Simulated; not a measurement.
**LaSb: a single-point run**

Aim: a sound single-point run of LaSb. The structure is shown as the input types it.

Method: DFT PBEsol, scalar-relativistic, plane waves, PAW; settings changed (as first typed).

1 further run of the same task is left out (set aside as unsound or not needed).

**What is known from experiment.**

Shubnikov–de Haas oscillations in single crystals grown from tin flux give the extremal areas of the Fermi surface. For the field along [001], the two lowest frequencies are 210.4 and 430.8 T at 1.8 K [1]. A second study, at 2.5 K, finds 212 T for the electron pocket at X and 430 T for the smaller hole pocket at Γ, the latter from a fit to the angle dependence [2]. The two sets agree to within 1%. A similar fit gives the larger hole pocket a minimum of 890 T, for the field along [011] [2]. Spin–orbit coupling splits the Sb 5p states at Γ by several tenths of an eV, so a calculation must include it before its hole pockets are compared with these frequencies.

Soft-x-ray photoemission at 40 K, on a Bridgman crystal cleaved along (100), places the bottom of the La 5d conduction band at X 0.25–0.3 eV below the Fermi level, and the nearly flat top Sb 5p band there at about 0.5 eV [3]. The source concludes that these bands do not cross. In normal-emission spectra presumed to be of LaSb, a valence band disperses from about 0.5 eV near Γ to about 2.5 eV midway between Γ and X, and returns towards 2 eV near X [3]. Raman spectra at 5 K show a broad peak near 18 meV, assigned to phonons because CeSb shows it too [4]. Since first-order Raman scattering is forbidden in ideal rock salt, this peak is better compared with a phonon density of states than with a zone-centre mode.

Sources

[1] "Presence of Exotic Electronic Surface States in LaBi and LaSb" (2016, arXiv:1607.04178)
[2] "Separation of Electron and Hole Dynamics in the Semimetal LaSb" (2017, arXiv:1708.05416)
[3] "Three-dimensional band structure of LaSb and CeSb:Absence of band inversion" (2017, arXiv:1707.05100)
[4] "Multipole polaron in the devil's staircase of CeSb" (2021, arXiv:2105.11772)

This is context; the session makes no direct comparison.

## 1. Starting point

The structure is cubic, space group Fm-3m (No. 225). Conventional cell: a = 6.452 Å, b = 6.452 Å, c = 6.452 Å, α = 90.00°, β = 90.00°, γ = 90.00°. Around La (site symmetry m-3m) lie 6 Sb at 3.23 Å. Sb (site symmetry m-3m) has 6 La at 3.23 Å as nearest neighbours.

Structure file:

```
CELL_PARAMETERS angstrom
6.45194 6.45194 6.45194
-6.45194 6.45194 -6.45194
-6.45194 -6.45194 6.45194
ATOMIC_POSITIONS crystal
La 0.50000 0.00000 0.00000
La 0.50000 0.75000 0.25000
La 0.75000 0.75000 0.00000
La 0.50000 0.50000 0.50000
La 0.75000 0.50000 0.25000
La 0.00000 0.50000 0.00000
La 0.50000 0.25000 0.75000
La 0.75000 0.25000 0.50000
La 0.00000 0.25000 0.25000
La 0.25000 0.25000 0.00000
La 0.75000 0.00000 0.75000
La 0.00000 0.00000 0.50000
La 0.25000 0.00000 0.25000
La 0.00000 0.75000 0.75000
La 0.25000 0.75000 0.50000
La 0.25000 0.50000 0.75000
Sb 0.25000 0.75000 0.00000
Sb 0.25000 0.50000 0.25000
Sb 0.50000 0.50000 0.00000
Sb 0.25000 0.25000 0.50000
Sb 0.50000 0.25000 0.25000
Sb 0.75000 0.25000 0.00000
Sb 0.25000 0.00000 0.75000
Sb 0.50000 0.00000 0.50000
Sb 0.75000 0.00000 0.25000
Sb 0.00000 0.00000 0.00000
Sb 0.50000 0.75000 0.75000
Sb 0.75000 0.75000 0.50000
Sb 0.00000 0.75000 0.25000
Sb 0.75000 0.50000 0.75000
Sb 0.00000 0.50000 0.50000
Sb 0.00000 0.25000 0.75000
```

## 2. Running it

input.yaml reads:

```yaml
crystal:
  lattice:
    - [6.4519410158, 6.4519410158, 6.4519410158]
    - [-6.4519410158, 6.4519410158, -6.4519410158]
    - [-6.4519410158, -6.4519410158, 6.4519410158]
  atoms:
    - { symbol: La, position: [0.5, 0.0, 0.0] }
    - { symbol: La, position: [0.5, 0.75, 0.25] }
    - { symbol: La, position: [0.75, 0.75, 0.0] }
    - { symbol: La, position: [0.5, 0.5, 0.5] }
    - { symbol: La, position: [0.75, 0.5, 0.25] }
    - { symbol: La, position: [0.0, 0.5, 0.0] }
    - { symbol: La, position: [0.5, 0.25, 0.75] }
    - { symbol: La, position: [0.75, 0.25, 0.5] }
    - { symbol: La, position: [0.0, 0.25, 0.25] }
    - { symbol: La, position: [0.25, 0.25, 0.0] }
    - { symbol: La, position: [0.75, 0.0, 0.75] }
    - { symbol: La, position: [0.0, 0.0, 0.5] }
    - { symbol: La, position: [0.25, 0.0, 0.25] }
    - { symbol: La, position: [0.0, 0.75, 0.75] }
    - { symbol: La, position: [0.25, 0.75, 0.5] }
    - { symbol: La, position: [0.25, 0.5, 0.75] }
    - { symbol: Sb, position: [0.25, 0.75, 0.0] }
    - { symbol: Sb, position: [0.25, 0.5, 0.25] }
    - { symbol: Sb, position: [0.5, 0.5, 0.0] }
    - { symbol: Sb, position: [0.25, 0.25, 0.5] }
    - { symbol: Sb, position: [0.5, 0.25, 0.25] }
    - { symbol: Sb, position: [0.75, 0.25, 0.0] }
    - { symbol: Sb, position: [0.25, 0.0, 0.75] }
    - { symbol: Sb, position: [0.5, 0.0, 0.5] }
    - { symbol: Sb, position: [0.75, 0.0, 0.25] }
    - { symbol: Sb, position: [0.0, 0.0, 0.0] }
    - { symbol: Sb, position: [0.5, 0.75, 0.75] }
    - { symbol: Sb, position: [0.75, 0.75, 0.5] }
    - { symbol: Sb, position: [0.0, 0.75, 0.25] }
    - { symbol: Sb, position: [0.75, 0.5, 0.75] }
    - { symbol: Sb, position: [0.0, 0.5, 0.5] }
    - { symbol: Sb, position: [0.0, 0.25, 0.75] }
basis:
  ecutwfc: 420
  xc_grid: 2
kpoints:
  mp_grid: { grid: [2, 2, 2], shift: [0.5, 0.5, 0.5] }
hamiltonian:
  xc: pbesol
scf:
  occupations: { method: fixed }
  max_iter: 80
output:
  forces: true
  eigenvalues: true
  stress: true
```

Started as:

```console
> dft run input.yaml --threads 8 --pin off --max-ram 14336MiB --backend cpu --events-out ev --progress --plain --runs-dir out
```

**Question.** How will this run end, and is anything wrong with its input?

The program finished normally, with warnings (unresolved pair at count). Its log warns: «a fill by count may have filled part of one level: at k-index 1 the highest filled band, 9.630883 eV, and the lowest empty band, 9.630883 eV, stand 3.553e-15 eV apart ...»

Look at the input: scf.occupations.method is fixed; scf.occupations.width is missing. The risk: fixed occupations where they can't hold. It still converged here, which does not make the setting sound.

The test: set scf.occupations.method to gaussian and scf.occupations.width to 0.05.

Of two timed runs behind this (inputs of 32 atoms), the shorter took 37 s of wall time and the longer 38 s, on 8 threads of Intel Xeon at 2.5 GHz (Skylake/Cascade Lake). Of these: PBEsol single point, 37 s. The hosts were shared with other jobs. The program was a development build.
